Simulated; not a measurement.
Wanted: the native input for a run.

```yaml
Task: single point
Functional: PBE
Potentials_or_basis: built-in PAW
Cutoff: "420 eV (not typed: the program's choice for these potentials)"
k_mesh: 9 × 10 × 11
Occupations: fermi-dirac, width 0.05 eV
Spin: collinear spin, ferromagnetic start
Starting_moments: "[3.0] μB"
Fixed_moment: 3 μB
```

Crystal: V.

```
V
1.0
    -1.37772    1.64119    1.64793
     1.50498   -1.49126    1.62526
     1.27255    1.38609   -1.49800
V
1
Direct
  0.00000 0.00000 0.00000
```

The cell isn't the ideal one: cell sheared at random, sigma 0.1, atoms nudged by 0.01 Å.

The input as run:

input.yaml

```yaml
crystal:
  lattice:
    - [-1.37771515, 1.64119061, 1.64793453]
    - [1.50497572, -1.49125904, 1.62526353]
    - [1.27254586, 1.38608975, -1.49800296]
  atoms:
    - { symbol: V, position: [0.0, 0.0, 0.0], spin: 3.0 }
hamiltonian:
  xc: pbe
  pseudopotentials: { kind: paw }
magnetization:
  spin_polarized: true
  initial_magnetization: 3.0
  spin_locking: { lock_magnetization: hard }
kpoints:
  mp_grid: { grid: [9, 10, 11] }
scf:
  occupations: { method: fermi_dirac, width: 0.05 }
  lower_state_search: "off"
output:
  forces: true
  stress: true
  eigenvalues: true
```

Potentials or basis: built-in PAW.

Launch:

```sh
$ dft run input.yaml --threads 2 --pin off --max-ram 5632MiB --backend cpu --events-out ev --progress --plain --runs-dir out
```

Results of the run:

```
Pressure        : 42.5 GPa
Net moment      : 3.00 μB per cell
Absolute moment : 3.00 μB per cell
Site moments    : V +2.24 μB
```

Caveat: the pressure on the cell as given is tens of GPa; the total moment is fixed, so each spin has its own Fermi level; the thresholds are loose for stress.

Wall time 6.6 s on 2 threads of Arm Neoverse V1 (shared host), peak memory 0.4 GiB.
